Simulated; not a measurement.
# Cs2KInCl6: normal modes, part 3 of 3

Aim: for Cs2KInCl6, relax the cell and get the zone-centre phonons.

DFT PBEsol, scalar-relativistic, plane waves, PAW. The steps go on from the part before.

## 4. The same system, input altered

input.yaml

```yaml
crystal:
  lattice:
    - [0.0, 5.4445574869, 5.4445574869]
    - [5.4445574869, 0.0, 5.4445574869]
    - [5.4445574869, 5.4445574869, 0.0]
  atoms:
    - { symbol: K, position: [0.5, 0.5, 0.5] }
    - { symbol: Cs, position: [0.75, 0.75, 0.75] }
    - { symbol: Cs, position: [0.25, 0.25, 0.25] }
    - { symbol: In, position: [0.0, 0.0, 0.0] }
    - { symbol: Cl, position: [0.7694968327, 0.2305031673, 0.2305031673] }
    - { symbol: Cl, position: [0.2305031673, 0.2305031673, 0.7694968327] }
    - { symbol: Cl, position: [0.2305031673, 0.7694968327, 0.7694968327] }
    - { symbol: Cl, position: [0.2305031673, 0.7694968327, 0.2305031673] }
    - { symbol: Cl, position: [0.7694968327, 0.2305031673, 0.7694968327] }
    - { symbol: Cl, position: [0.7694968327, 0.7694968327, 0.2305031673] }
basis:
  ecutwfc: 420
kpoints:
  mp_grid: { grid: [4, 4, 4] }
hamiltonian:
  xc: pbesol
scf:
  occupations: { method: gaussian, width: 0.02 }
  max_iter: 50
output:
  forces: true
  eigenvalues: true
  stress: true
ENCUT: 60
```

The run is started by

```console
> dft run input.yaml --threads 2 --pin off --max-ram 5120MiB --backend cpu --events-out ev --progress --plain --runs-dir out
```

Log:

```text
Error: YAML parse error: error: line 30 column 1: unknown field `ENCUT`, expected one of crystal, accuracy, basis, kpoints, hamiltonian, magnetization, projection, total_charge, correlation, batch, efield, external_charges, scf, relax, neb, saddle, md, ramp, phonons, dielectric, real_time, elastic, magnetic_configurations, gw, evaluate, workflow, output, checkpoint, execution
  --> <input>:30:1
   |
28 |   eigenvalues: true
29 |   stress: true
30 | ENCUT: 60
   | ^ unknown field `ENCUT`, expected one of crystal, accuracy, basis, kpoints, hamiltonian, magnetization, projection, total_charge, correlation, batch, efield, external_charges, scf, relax, neb, saddle, md, ramp, phonons, dielectric, real_time, elastic, magnetic_configurations, gw, evaluate, workflow, output, checkpoint, execution
```

Run time: 0.03 s. Hardware: 2 threads of Arm Neoverse V1, shared host; peak memory 0.022 GiB.

## 5. Diagnosis

Nothing was computed: the input was turned down at the start. The line that matters: «line 30 column 1: unknown field `ENCUT`, expected one of crystal, accuracy, basis, kpoints, hamiltonian, magnetization, ...»

Look at the input: ENCUT is 60. A setting was typed under another program's name, or in the wrong section.

The cure: delete ENCUT.

## 6. The undisturbed cell

input.yaml

```yaml
crystal:
  lattice:
    - [0.0, 5.4445574869, 5.4445574869]
    - [5.4445574869, 0.0, 5.4445574869]
    - [5.4445574869, 5.4445574869, 0.0]
  atoms:
    - { symbol: K, position: [0.5, 0.5, 0.5] }
    - { symbol: Cs, position: [0.75, 0.75, 0.75] }
    - { symbol: Cs, position: [0.25, 0.25, 0.25] }
    - { symbol: In, position: [0.0, 0.0, 0.0] }
    - { symbol: Cl, position: [0.7694968327, 0.2305031673, 0.2305031673] }
    - { symbol: Cl, position: [0.2305031673, 0.2305031673, 0.7694968327] }
    - { symbol: Cl, position: [0.2305031673, 0.7694968327, 0.7694968327] }
    - { symbol: Cl, position: [0.2305031673, 0.7694968327, 0.2305031673] }
    - { symbol: Cl, position: [0.7694968327, 0.2305031673, 0.7694968327] }
    - { symbol: Cl, position: [0.7694968327, 0.7694968327, 0.2305031673] }
basis:
  ecutwfc: 420
kpoints:
  mp_grid: { grid: [4, 4, 4] }
hamiltonian:
  xc: pbesol
scf:
  occupations: { method: gaussian, width: 0.05 }
output:
  forces: true
  stress: true
  eigenvalues: true
```

The run is started by

```console
> dft run input.yaml --threads 2 --pin off --max-ram 5120MiB --backend cpu --events-out ev --progress --plain --runs-dir out
```

Log:

```text
Warning: RAYON_NUM_THREADS=2 ignored (pool sized by the plan → 2); use --threads N
Engine: dft, aarch64-unknown-linux-gnu
Pseudopotentials: kind: paw
Pseudopotential: K, paw, valence charge 9, recommended cutoff 420 eV (normal), K.paw
Pseudopotential: Cs, paw, valence charge 9, recommended cutoff 420 eV (normal), Cs.paw
Pseudopotential: In, paw, valence charge 13, recommended cutoff 420 eV (normal), In.paw
Pseudopotential: Cl, paw, valence charge 7, recommended cutoff 420 eV (normal), Cl.paw
Functional definition: PBEsol
  exchange = pbesol_x
  correlation = pbesol_c
Crystal: 10 atoms, lattice volume = 322.788 Å³
Basis set: ecut = 420 eV, 6303 PW (Γ), exchange–correlation on 108×108×108 points (8 copies of the dense FFT grid, shifted against one another)
Bands: 51, of which v1, the nominal top of the filled ones, is band 41 counted from 1 (40 counted from 0)
Symmetry: 48 space group operations
Space group: Fm-3m (ITA 225), of the structure as read, at distance tolerance 6.9e-5 Å
k-points: 8 of 64
Non-local potential: K, projectors of the file, l = 0: 3, l = 1: 2, l = 2: 2
Non-local potential: Cs, projectors of the file, l = 0: 3, l = 1: 2, l = 2: 2, l = 3: 2
Non-local potential: In, projectors of the file, l = 0: 2, l = 1: 2, l = 2: 2, l = 3: 2
Non-local potential: Cl, projectors of the file, l = 0: 2, l = 1: 2, l = 2: 2
PAW form: soft (Blöchl's): semilocal exchange-correlation on the pseudo side does not see the compensation charge
PAW frozen core: K, regenerated for the run's functional, and the local potential with it (the file was generated under x = pbe(κ = 0.804, μ = 0.2195149727645171), c = pbe(β = 0.06672455060314922))
PAW frozen core: Cs, regenerated for the run's functional, and the local potential with it (the file was generated under x = pbe(κ = 0.804, μ = 0.2195149727645171), c = pbe(β = 0.06672455060314922))
PAW frozen core: In, regenerated for the run's functional, and the local potential with it (the file was generated under x = pbe(κ = 0.804, μ = 0.2195149727645171), c = pbe(β = 0.06672455060314922))
PAW frozen core: Cl, regenerated for the run's functional, and the local potential with it (the file was generated under x = pbe(κ = 0.804, μ = 0.2195149727645171), c = pbe(β = 0.06672455060314922))
PAW one-centre angular grid: K, 110 points (default); XC on 64 Gauss nodes
PAW one-centre angular grid: Cs, 194 points (default); XC on 64 Gauss nodes
PAW one-centre angular grid: In, 590 points (default); XC on 64 Gauss nodes
PAW one-centre angular grid: Cl, 110 points (default); XC on 64 Gauss nodes
Initial density: superposition of atomic densities (neutral atoms: chi_scale 0, normalization atom), corrected by the library's trained network
Initial wavefunctions: pseudopotential atomic-orbital guess
Functional: x = pbesol(κ = 0.804, μ = 0.12345679012345678), c = pbesol(β = 0.046)
SCF iter   1: F=—  HF=-24594.806196 eV  |F-HF|=—  |Δ(HF+E_count)|=         —  Δρ=3.52e-3  dr2=5.70e-2  ethr=1.77e-3  ⟨swp⟩=9.9  Hψ=2070  notcnv=0  defer=7
preconditioner: auto → Resta (q_TF=auto, 2.171 Å⁻¹)  ε∞=2.9  [insulator: Δε(μ)=3.564 eV  Ē_g=12.916 eV  σ=0.050 eV  W_gap=1.00  n_scr=58 (ndim 8)  ℏωp=18.0 eV  f_vac=0.049  D(μ)=0.00/eV (n_scr^D=0)  ε∞_Penn≈2.9]
SCF iter   2: F=—  HF=-24594.790744 eV  |F-HF|=—  |Δ(HF+E_count)|=   1.55e-2  Δρ=1.29e-3  dr2=6.21e-3  ethr=6.95e-5  ⟨swp⟩=2.1  Hψ=701  notcnv=0  defer=14
SCF iter   3: F=—  HF=-24594.789582 eV  |F-HF|=—  |Δ(HF+E_count)|=   1.16e-3  Δρ=3.55e-4  dr2=3.08e-4  ethr=7.57e-6  ⟨swp⟩=2.0  Hψ=680  notcnv=0  defer=7
automatic band count: iteration 3 solves 50 bands in place of 51: the levels show a gap, and the empty bands left out lie too high to hold charge; the band table lists the bands solved (type scf.n_extra_bands for more)
SCF iter   4: F=—  HF=-24594.789728 eV  |F-HF|=—  |Δ(HF+E_count)|=   1.46e-4  Δρ=7.30e-5  dr2=2.52e-5  ethr=3.76e-7  ⟨swp⟩=2.8  Hψ=743  notcnv=0  defer=7
SCF iter   5: F=—  HF=-24594.789653 eV  |F-HF|=—  |Δ(HF+E_count)|=   7.50e-5  Δρ=2.05e-5  dr2=1.55e-6  ethr=3.08e-8  ⟨swp⟩=2.0  Hψ=692  notcnv=0  defer=7
SCF iter   6: F=-24594.789656 eV  HF=-24594.789656 eV  |F-HF|=9.64e-8  |Δ(HF+E_count)|=   3.19e-6  Δρ=4.29e-6  dr2=6.96e-8  ethr=1.22e-10  ⟨swp⟩=10.4  Hψ=2231  notcnv=0
SCF 1 converged in 6 iterations: F = -24594.789656 eV  dr2 = 6.96e-8
SCF converged after 6 iterations
Free energy (F): -24594.789656 eV
Harris-Foulkes:  -24594.789656 eV  (|F-HF|=9.64e-8)
Internal energy: -24594.789656 eV  (E = F + TS)
E sigma→0 (E₀):  -24594.789656 eV
Fermi energy:    3.700597 eV
--- Per-component energies (eV) ---
  E_band       = -430.413936
  E_kinetic    = 1749.846742
  E_local      = -4555.755257  (includes V_loc(G=0)·N_el)
  E_nonlocal   = 621.131328
  E_hartree    = 1682.524493
  E_xc         = -1327.727696
  E_vxc        = -1243.730190  (∫ρ·V_xc dr)
  E_paw        = -18668.688719  (= ΣΔE_a)
  E_vpaw       = -366.960386  (= ΣTr[D̂ρ^β])
  E_aug_tail   = 0.000584  (compensation charges beyond the density's cutoff)
  E_ewald      = -4097.223832
  E_core_change = 1.102700  (= ΣΔE_core)
  E_smearing   = -0.000000  (= −TS)
  E_closure    = -0.000000  (closes the sum)
  Σ components = -24594.789656   (vs F -24594.789656, Δ=0.00e0)
--- Forces (eV/Å), atoms counted from 1 ---
  atom   1  K      0.00000000    -0.00000000    -0.00000000
  atom   2  Cs     0.00000000    -0.00000000    -0.00000000
  atom   3  Cs     0.00000000    -0.00000000    -0.00000000
  atom   4  In    -0.00000000    -0.00000000     0.00000000
  atom   5  Cl    -0.00061234     0.00000000     0.00000000
  atom   6  Cl    -0.00000000     0.00000000    -0.00061234
  atom   7  Cl     0.00061234    -0.00000000    -0.00000000
  atom   8  Cl    -0.00000000    -0.00061234    -0.00000000
  atom   9  Cl     0.00000000     0.00061234    -0.00000000
  atom  10  Cl    -0.00000000    -0.00000000     0.00061234
  max |Σ_I F_I| component: 9.97e-18 eV/Å
--- Stress (GPa, compression-positive) ---
       -0.001597       0.000000       0.000000
        0.000000      -0.001597       0.000000
        0.000000       0.000000      -0.001597
  P = ⅓ Tr σ = -0.0016 GPa (-0.016 kbar)
--- Band table (eV; the first three rows and the last of 8) ---
  k-point 0: bands = ["-25.2754", "-17.1895", "-17.1800", "-11.5766", "-11.5766", "-11.3349", "-10.9215", "-10.9215", "-10.9215", "-10.5727", "-10.5727", "-10.5727", "-9.7020", "-9.7020", "-8.8224", "-8.8224", "-8.8224", "-4.0809", "-4.0809", "-4.0809", "-3.9931", "-3.9931", "-3.9931", "-2.7071", "-0.3688", "-0.3688", "-0.3688", "0.6098", "0.6098", "0.6098", "1.2716", "1.2716", "1.3213", "1.3213", "1.3213", "1.5311", "1.5311", "1.5311", "1.8829", "1.8829", "1.8829", "5.5176", "7.5107", "8.2057", "8.2057", "8.4090", "8.4090", "8.4090", "8.9316", "8.9316"]
  k-point 1: bands = ["-25.2754", "-17.1879", "-17.1812", "-11.5923", "-11.5923", "-11.3483", "-10.9060", "-10.8733", "-10.8733", "-10.5727", "-10.5727", "-10.5726", "-9.7815", "-9.7815", "-8.8435", "-8.7729", "-8.7729", "-4.0567", "-4.0567", "-4.0267", "-3.9935", "-3.9935", "-3.9677", "-2.5850", "-0.5260", "-0.3664", "-0.3664", "0.5471", "0.6503", "0.6503", "1.2038", "1.2038", "1.2321", "1.2684", "1.2684", "1.3755", "1.5307", "1.5307", "1.7870", "1.7870", "1.8169", "5.9084", "7.9021", "8.4260", "8.5390", "8.5390", "8.7685", "8.7685", "9.1344", "9.2360"]
  k-point 2: bands = ["-25.2754", "-17.1843", "-17.1843", "-11.6067", "-11.6067", "-11.3611", "-10.8908", "-10.8222", "-10.8222", "-10.5726", "-10.5726", "-10.5725", "-9.8595", "-9.8595", "-8.8647", "-8.7290", "-8.7290", "-4.0144", "-4.0144", "-4.0116", "-4.0116", "-3.9584", "-3.9532", "-2.4461", "-0.6961", "-0.3631", "-0.3631", "0.5144", "0.7137", "0.7137", "0.9276", "1.0680", "1.0680", "1.2922", "1.2922", "1.4532", "1.4619", "1.4619", "1.7274", "1.7339", "1.7339", "6.3280", "8.2323", "8.6218", "9.0748", "9.0748", "9.1031", "9.1031", "9.1333", "9.6687"]
  k-point 7: bands = ["-25.2754", "-17.1842", "-17.1842", "-11.5978", "-11.5930", "-11.3150", "-10.9278", "-10.9278", "-10.8485", "-10.5726", "-10.5725", "-10.5725", "-9.8093", "-9.7371", "-8.8200", "-8.8200", "-8.7702", "-3.9970", "-3.9920", "-3.9917", "-3.9917", "-3.9536", "-3.9498", "-2.4860", "-0.5039", "-0.3000", "-0.3000", "0.4957", "0.4957", "0.8257", "0.9664", "1.1263", "1.1741", "1.1741", "1.2504", "1.2504", "1.3356", "1.4322", "1.4390", "1.7029", "1.7029", "6.2337", "9.0988", "9.1503", "9.1503", "9.5547", "9.5547", "9.6030", "9.7277", "9.7277"]
```

Run time: 5.6 s. Hardware: 2 threads of Arm Neoverse V1, shared host; peak memory 0.66 GiB.

Reference values: F = -24594.7897 eV; pressure 0.00 GPa; largest force 0.001 eV/Å; gap on the mesh 3.63 eV.

## 7. Changed: mp_grid.shift [0.5, 0.5, 0.5]

input.yaml, as its differences from that of step 6:

```diff
@@ -19,3 +19,3 @@
 kpoints:
-  mp_grid: { grid: [4, 4, 4] }
+  mp_grid: { grid: [4, 4, 4], shift: [0.5, 0.5, 0.5] }
 hamiltonian:
@@ -26,3 +26,3 @@
   forces: true
+  eigenvalues: true
   stress: true
-  eigenvalues: true
```

The run is started by

```console
> dft run input.yaml --threads 2 --pin off --max-ram 5120MiB --backend cpu --events-out ev --progress --plain --runs-dir out
```

Log, shortened:

```text
Warning: crystal.symmetry: narrowed to the stabiliser of the k-point mesh — unitary ops 48 → 12; excluded 36 operations that carry a point of the 4×4×4 mesh (shift [0.5, 0.5, 0.5]) off the mesh (the run samples exactly the mesh kpoints.mp_grid names, as under crystal.symmetry.detect: [...]
Warning: RAYON_NUM_THREADS=2 ignored (pool sized by the plan → 2); use --threads N
[...]
Pseudopotentials: kind: paw
Pseudopotential: K, paw, valence charge 9, recommended cutoff 420 eV (normal), K.paw
Pseudopotential: Cs, paw, valence charge 9, recommended cutoff 420 eV (normal), Cs.paw
[...]
  atom   2  Cs     0.00000401     0.00000401     0.00000401
  atom   3  Cs    -0.00000401    -0.00000401    -0.00000401
  atom   4  In    -0.00000000    -0.00000000    -0.00000000
  atom   5  Cl    -0.00060687    -0.00000021    -0.00000021
  atom   6  Cl    -0.00000021    -0.00000021    -0.00060687
  atom   7  Cl     0.00060687     0.00000021     0.00000021
  atom   8  Cl    -0.00000021    -0.00060687    -0.00000021
[...]
--- Stress (GPa, compression-positive) ---
       -0.001669      -0.000018      -0.000018
       -0.000018      -0.001669      -0.000018
       -0.000018      -0.000018      -0.001669
  P = ⅓ Tr σ = -0.0017 GPa (-0.017 kbar)
--- Band table (eV; the first three rows and the last of 10) ---
[...]
```

Run time: 6.4 s. Hardware: 2 threads of Arm Neoverse V1, shared host; peak memory 0.68 GiB.

```csv
run,ending,energy change,pressure (GPa),gap (eV),force (eV/Å),cycles,time
step 6,converged,0,0.0,3.63,0.00,6,5.6 s
variant,converged,0.0 meV/atom,0.0,3.77,0.00,6,6.4 s
```

Changing the k-point mesh moves the energy by 0.0 meV/atom, and the gap on the mesh goes from 3.63 to 3.77 eV. Sampling errors of the energy have no fixed sign. A gap read on a mesh depends on which points the mesh holds, and a coarse mesh shifts the density too.

## 8. Normal modes

input.yaml, as its differences from that of step 6:

```diff
@@ -25,4 +25,8 @@
 output:
-  forces: true
-  stress: true
   eigenvalues: true
+phonons:
+  method: fd
+  supercell: [1, 1, 1]
+  amplitude: 0.02
+  eigenvectors: true
+  dielectric: false
```

The run is started by

```console
> dft run input.yaml --threads 2 --pin off --max-ram 5120MiB --backend cpu --events-out ev --progress --plain --runs-dir out
```

Log, shortened:

```text
Warning: RAYON_NUM_THREADS=2 ignored (pool sized by the plan → 2); use --threads N
[...]
Pseudopotentials: kind: paw
Pseudopotential: K, paw, valence charge 9, recommended cutoff 420 eV (normal), K.paw
Pseudopotential: Cs, paw, valence charge 9, recommended cutoff 420 eV (normal), Cs.paw
Pseudopotential: In, paw, valence charge 13, recommended cutoff 420 eV (normal), In.paw
Pseudopotential: Cl, paw, valence charge 7, recommended cutoff 420 eV (normal), Cl.paw
[...]
  ASR residual per site (eV/Å²): 1.37e-3 1.80e-4 1.80e-4 8.18e-3 3.85e-3 3.85e-3 3.85e-3 3.85e-3 3.85e-3 3.85e-3
  Γ frequencies (cm⁻¹): -37.70 -37.70 -37.70 0.00 0.00 0.00 28.39 28.39 28.39 29.41 29.41 29.41 68.55 68.55 68.55 101.18 101.18 101.18 116.68 116.68 116.68 160.54 160.54 160.54 209.03 209.03 268.25 268.25 268.25 288.24
  density of states and harmonic sums: on the 10×10×10 q-mesh, interpolated from the force constants of a 1×1×1 supercell (no non-analytic term)
  largest difference from the sums on the solved wave vectors: F 8.84e-1 eV, S 1.14e-3 and C_V 2.58e-4 eV/K
[...]
```

It took 69 s on 2 threads of Arm Neoverse V1, shared host; peak memory 0.77 GiB.

The modes, lowest first (cm⁻¹, without the LO–TO term): 1: 38i, 2: 38i, 3: 38i, 4: 0, 5: 0, 6: 0, 7: 28, 8: 28, 9: 28, 10: 29, 11: 29, 12: 29, 13: 69, 14: 69, 15: 69, 16: 101, 17: 101, 18: 101, 19: 117, 20: 117, 21: 117, 22: 161, 23: 161, 24: 161, 25: 209, 26: 209, 27: 268, 28: 268, 29: 268, 30: 288. Three modes near zero are the rigid translations.

## 9. Outcome

This closing draws on all 3 parts. Changes of volume or cell count from the first structure of part 1.

```
                                                               quantity                                                                         value
                                            relaxed cell (conventional)  a = 10.889 Å, b = 10.889 Å, c = 10.889 Å, α = 90.00°, β = 90.00°, γ = 90.00°
                                                   space group (0.01 Å)                                                               Fm-3m (No. 225)
                                                                 volume                                                                 32.28 Å³/atom
formation energy (elements from runs with the same settings, not shown)                                                                 -1.75 eV/atom
                                                                  modes                                                       30 from 38i to 288 cm⁻¹
                             step 4, run with ENCUT 60 (against step 3)                                                                       refused
        step 7, run with mp_grid.shift [0.5, 0.5, 0.5] (against step 6)                   0.0 meV/atom; the gap on the mesh goes from 3.63 to 3.77 eV
```

What this shows: Relaxation lowered the volume by 7.0 %. 3 modes are unstable at this geometry, the strongest at 38i cm⁻¹.

The gaps are Kohn-Sham values of a semilocal functional, not quasiparticle or optical gaps. Such gaps usually fall short of the measured ones.
